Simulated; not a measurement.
# Pa (I4/mmm): further runs, part 2 of 2

### 10 Single point, LDA, 25.44 Å³/atom (volume scaled by 1.02)

The input, input.yaml:

```yaml
crystal:
  lattice:
    - [-1.9754970675, 1.9754970675, 1.6297221668]
    - [1.9754970675, -1.9754970675, 1.6297221668]
    - [1.9754970675, 1.9754970675, -1.6297221668]
  atoms:
    - { symbol: Pa, position: [0.0, 0.0, 0.0] }
kpoints:
  mp_grid: { grid: [11, 11, 11] }
scf:
  occupations: { method: fermi_dirac, width: 0.05 }
hamiltonian:
  xc: lda
  pseudopotentials: { kind: all_electron, lapw: { basis_error: 0.001 } }
output:
  forces: true
  stress: true
  eigenvalues: true
```

Run with:

```
$ dft run input.yaml --threads 2 --pin off --max-ram 6144MiB --backend cpu --events-out ev --progress --plain --runs-dir out
```

Run time: 9.9 s. Hardware: 2 threads of AMD EPYC 7R43 (Zen 3), shared host; peak memory 0.38 GiB.

The run converged. Its results:

```
Free energy            : -739529.7803 eV
Pressure               : -9.6 GPa
Band gap on the k mesh : none (metal or under the smearing width)
```

Caveat: an open f shell can end in a state above the lowest; spin-orbit coupling is left out, which moves the levels of the heavy elements.

### 11 Single point, LDA, 25.94 Å³/atom (volume scaled by 1.04)

Changes to input.yaml since step 10:

```diff
@@ -2,5 +2,5 @@
   lattice:
-    - [-1.9754970675, 1.9754970675, 1.6297221668]
-    - [1.9754970675, -1.9754970675, 1.6297221668]
-    - [1.9754970675, 1.9754970675, -1.6297221668]
+    - [-1.98832533, 1.98832533, 1.6403050748]
+    - [1.98832533, -1.98832533, 1.6403050748]
+    - [1.98832533, 1.98832533, -1.6403050748]
   atoms:
```

Run with:

```
$ dft run input.yaml --threads 2 --pin off --max-ram 6144MiB --backend cpu --events-out ev --progress --plain --runs-dir out
```

It took 9.9 s on 2 threads of AMD EPYC 7R43 (Zen 3), shared host; peak memory 0.38 GiB.

It converged, with:

```
Free energy            : -739529.7480 eV
Pressure               : -11.1 GPa
Band gap on the k mesh : none (metal or under the smearing width)
```

Caveat: an open f shell can end in a state above the lowest; spin-orbit coupling is left out, which moves the levels of the heavy elements.

### 12 Single point, LDA, 26.44 Å³/atom (volume scaled by 1.06)

Changes to input.yaml since step 11:

```diff
@@ -2,5 +2,5 @@
   lattice:
-    - [-1.98832533, 1.98832533, 1.6403050748]
-    - [1.98832533, -1.98832533, 1.6403050748]
-    - [1.98832533, 1.98832533, -1.6403050748]
+    - [-2.000990164, 2.000990164, 1.6507531595]
+    - [2.000990164, -2.000990164, 1.6507531595]
+    - [2.000990164, 2.000990164, -1.6507531595]
   atoms:
```

Potentials or basis: all-electron LAPW, scalar-relativistic.

Run with:

```
$ dft run input.yaml --threads 2 --pin off --max-ram 6144MiB --backend cpu --events-out ev --progress --plain --runs-dir out
```

Wall time 10 s (2 threads of AMD EPYC 7R43 (Zen 3), shared host); peak memory 0.38 GiB.

The run converged. Its results:

| Quantity | Value |
| --- | --- |
| Free energy | -739529.7115 eV |
| Pressure | -12.4 GPa |
| Band gap on the k mesh | none (metal or under the smearing width) |

Caveat: an open f shell can end in a state above the lowest; spin-orbit coupling is left out, which moves the levels of the heavy elements.

### 13 Single point, r2SCAN, 23.94 Å³/atom (volume scaled by 0.96)

The input, input.yaml:

```yaml
crystal:
  lattice:
    - [-1.9359764783, 1.9359764783, 1.5971189393]
    - [1.9359764783, -1.9359764783, 1.5971189393]
    - [1.9359764783, 1.9359764783, -1.5971189393]
  atoms:
    - { symbol: Pa, position: [0.0, 0.0, 0.0] }
kpoints:
  mp_grid: { grid: [11, 11, 11] }
scf:
  occupations: { method: fermi_dirac, width: 0.05 }
hamiltonian:
  xc: r2scan
  pseudopotentials: { kind: all_electron, lapw: { basis_error: 0.001 } }
output:
  forces: true
  stress: true
  eigenvalues: true
```

Run with:

```
$ dft run input.yaml --threads 2 --pin off --max-ram 6144MiB --backend cpu --events-out ev --progress --plain --runs-dir out
```

Run time: 23 s. Hardware: 2 threads of AMD EPYC 7R43 (Zen 3), shared host; peak memory 0.47 GiB.

The run converged. Its results:

```yaml
Free_energy: -739988.2212 eV
Pressure: 2.2 GPa
Band_gap_on_the_k_mesh: none (metal or under the smearing width)
```

Caveat: an open f shell can end in a state above the lowest; spin-orbit coupling is left out, which moves the levels of the heavy elements.

### 14 Single point, r2SCAN, 24.44 Å³/atom (volume scaled by 0.98)

Changes to input.yaml since step 13:

```diff
@@ -2,5 +2,5 @@
   lattice:
-    - [-1.9359764783, 1.9359764783, 1.5971189393]
-    - [1.9359764783, -1.9359764783, 1.5971189393]
-    - [1.9359764783, 1.9359764783, -1.5971189393]
+    - [-1.9493284622, 1.9493284622, 1.6081339008]
+    - [1.9493284622, -1.9493284622, 1.6081339008]
+    - [1.9493284622, 1.9493284622, -1.6081339008]
   atoms:
```

Run with:

```
$ dft run input.yaml --threads 2 --pin off --max-ram 6144MiB --backend cpu --events-out ev --progress --plain --runs-dir out
```

Run time: 16 s. Hardware: 2 threads of AMD EPYC 7R43 (Zen 3), shared host; peak memory 0.45 GiB.

The run converged. Its results:

* Free energy: -739988.2245 eV
* Pressure: 0.0 GPa
* Band gap on the k mesh: none (metal or under the smearing width)

Caveat: an open f shell can end in a state above the lowest; spin-orbit coupling is left out, which moves the levels of the heavy elements.

### 15 Single point, r2SCAN, 24.94 Å³/atom

Changes to input.yaml since step 14:

```diff
@@ -2,5 +2,5 @@
   lattice:
-    - [-1.9493284622, 1.9493284622, 1.6081339008]
-    - [1.9493284622, -1.9493284622, 1.6081339008]
-    - [1.9493284622, 1.9493284622, -1.6081339008]
+    - [-1.9625, 1.9625, 1.619]
+    - [1.9625, -1.9625, 1.619]
+    - [1.9625, 1.9625, -1.619]
   atoms:
```

Potentials or basis: all-electron LAPW, scalar-relativistic.

Run with:

```
$ dft run input.yaml --threads 2 --pin off --max-ram 6144MiB --backend cpu --events-out ev --progress --plain --runs-dir out
```

Run time: 19 s. Hardware: 2 threads of AMD EPYC 7R43 (Zen 3), shared host; peak memory 0.46 GiB.

Results (log left out):

* Free energy: -739988.2213 eV
* Pressure: -2.0 GPa
* Band gap on the k mesh: none (metal or under the smearing width)

Caveat: an open f shell can end in a state above the lowest; spin-orbit coupling is left out, which moves the levels of the heavy elements.

### 16 Single point, r2SCAN, 25.44 Å³/atom (volume scaled by 1.02)

Changes to input.yaml since step 15:

```diff
@@ -2,5 +2,5 @@
   lattice:
-    - [-1.9625, 1.9625, 1.619]
-    - [1.9625, -1.9625, 1.619]
-    - [1.9625, 1.9625, -1.619]
+    - [-1.9754970675, 1.9754970675, 1.6297221668]
+    - [1.9754970675, -1.9754970675, 1.6297221668]
+    - [1.9754970675, 1.9754970675, -1.6297221668]
   atoms:
```

Run with:

```
$ dft run input.yaml --threads 2 --pin off --max-ram 6144MiB --backend cpu --events-out ev --progress --plain --runs-dir out
```

Run time: 19 s. Hardware: 2 threads of AMD EPYC 7R43 (Zen 3), shared host; peak memory 0.46 GiB.

Results (log left out):

```
Free energy            : -739988.2123 eV
Pressure               : -3.8 GPa
Band gap on the k mesh : none (metal or under the smearing width)
```

Caveat: an open f shell can end in a state above the lowest; spin-orbit coupling is left out, which moves the levels of the heavy elements.

### 17 Single point, r2SCAN, 25.94 Å³/atom (volume scaled by 1.04)

Changes to input.yaml since step 16:

```diff
@@ -2,5 +2,5 @@
   lattice:
-    - [-1.9754970675, 1.9754970675, 1.6297221668]
-    - [1.9754970675, -1.9754970675, 1.6297221668]
-    - [1.9754970675, 1.9754970675, -1.6297221668]
+    - [-1.98832533, 1.98832533, 1.6403050748]
+    - [1.98832533, -1.98832533, 1.6403050748]
+    - [1.98832533, 1.98832533, -1.6403050748]
   atoms:
```

Run with:

```
$ dft run input.yaml --threads 2 --pin off --max-ram 6144MiB --backend cpu --events-out ev --progress --plain --runs-dir out
```

Run time: 16 s. Hardware: 2 threads of AMD EPYC 7R43 (Zen 3), shared host; peak memory 0.46 GiB.

Results (log left out):

```yaml
Free_energy: -739988.1977 eV
Pressure: -5.5 GPa
Band_gap_on_the_k_mesh: none (metal or under the smearing width)
```

Caveat: an open f shell can end in a state above the lowest; spin-orbit coupling is left out, which moves the levels of the heavy elements.

### 18 Single point, r2SCAN, 26.44 Å³/atom (volume scaled by 1.06)

Changes to input.yaml since step 17:

```diff
@@ -2,5 +2,5 @@
   lattice:
-    - [-1.98832533, 1.98832533, 1.6403050748]
-    - [1.98832533, -1.98832533, 1.6403050748]
-    - [1.98832533, 1.98832533, -1.6403050748]
+    - [-2.000990164, 2.000990164, 1.6507531595]
+    - [2.000990164, -2.000990164, 1.6507531595]
+    - [2.000990164, 2.000990164, -1.6507531595]
   atoms:
```

Potentials or basis: all-electron LAPW, scalar-relativistic.

Run with:

```
$ dft run input.yaml --threads 2 --pin off --max-ram 6144MiB --backend cpu --events-out ev --progress --plain --runs-dir out
```

It took 18 s on 2 threads of AMD EPYC 7R43 (Zen 3), shared host; peak memory 0.46 GiB.

It converged, with:

```
Free energy            : -739988.1784 eV
Pressure               : -6.9 GPa
Band gap on the k mesh : none (metal or under the smearing width)
```

Caveat: an open f shell can end in a state above the lowest; spin-orbit coupling is left out, which moves the levels of the heavy elements.

### 19 Equation of state, r2SCAN

Potentials or basis: all-electron LAPW, scalar-relativistic.

No new run: the results of the series are fitted here.

What came out:

```
Equilibrium volume                        : 24.44 Å³/atom
Bulk modulus at fixed shape and positions : 102 GPa
Pressure derivative of the bulk modulus   : 3.6 (rough: it moves with the points fitted)
```

Energy against volume, from the lowest point:
```csv
volume (Å³/atom),energy (meV/atom)
23.944,3.32
24.443,0.00
24.942,3.15
25.441,12.23
25.939,26.74
26.438,46.11
```

Caveat: the cell was scaled at fixed shape and fractional positions, which overstates the stiffness of a crystal with free parameters, most of all of layers and chains; spin-orbit coupling is left out, which moves the levels of the heavy elements.

### 20 Summary

| task | level | cutoff (eV) | pressure (GPa) |
| --- | --- | --- | --- |
| band structure | PBEsol | 207 | -6.0 |
| band structure | LDA | 206 | -8.0 |
| band structure | r2SCAN | 207 | -2.0 |
| equation of state | r2SCAN | - | - |

Alike in all rows: potentials or basis all-electron LAPW, scalar-relativistic; no spin polarisation; cell as given; k mesh 11 × 11 × 11; smearing fermi-dirac 0.05 eV; basis error allowed 0.001 eV/atom.

The pressure there spans -8.0 GPa (LDA) to -2.0 GPa (r2SCAN); a positive pressure means that this level wants a larger cell, a negative one a smaller.

Caveats: spin-orbit coupling is left out, which moves the levels of the heavy elements; an open f shell can end in a state above the lowest (some runs); the cell was scaled at fixed shape and fractional positions, which overstates the stiffness of a crystal with free parameters, most of all of layers and chains (some runs).

Compare energies only between runs with the same functional and basis.
